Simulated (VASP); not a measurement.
Input of a VASP 6.6.1 run:

Contents of INCAR:

```
PREC = Accurate
ENCUT = 520
EDIFF = 1E-7
ISMEAR = -1
SIGMA = 0.05
LREAL = F
LASPH = T
NELM = 100
ALGO = Normal
ISIF = 2
LWAVE = F
LCHARG = F
GGA = PS
NBANDS = 18
```

File KPOINTS:

```
regular mesh
0
Gamma
  6 6 7
```

The input POSCAR:

```
MgS3
1.0
    4.2306340600      0.0000000000      0.0000000000
    0.0000000000      4.8304456300      0.0000000000
    0.0000000000      0.0000000000      3.6644349600
S Mg
3 1
Direct
    0.5030140000      0.5099590000      0.6378680000
   -0.0044550000      0.0117900000      0.3475790000
    0.4993880000      0.0005790000      0.5595130000
   -0.0063670000      0.4958460000      0.1103050000
```

Potentials or basis: VASP PAW PBE potentials, release 64 (S, Mg).

Run with:

```console
$ cat potpaw_PBE.64/S/POTCAR potpaw_PBE.64/Mg/POTCAR > POTCAR
$ mpirun -np 1 vasp_std > vasp.out
```

Problem. Predict the band gap on the k mesh.

Solution. None (metal or under the smearing width).

Problem. What does it give for the pressure?

Solution. -1.8 GPa.

Problem. What does it give for the largest force?

Solution. 0.548 eV/Å.

Forces on the atoms (eV/Å):
```
S   -0.099 -0.078  0.216
S    0.061 -0.544  0.025
S    0.020  0.277 -0.132
Mg   0.018  0.345 -0.110
```

Caveat: the PAW data sets were made with another functional, which shifts forces and pressure a little.

Timing: the PBEsol single point behind this (4 atoms in its input) took 40 s of wall time on one MPI rank of Intel Xeon 6975P-C (Granite Rapids). The host was shared with other jobs, which can slow a run.
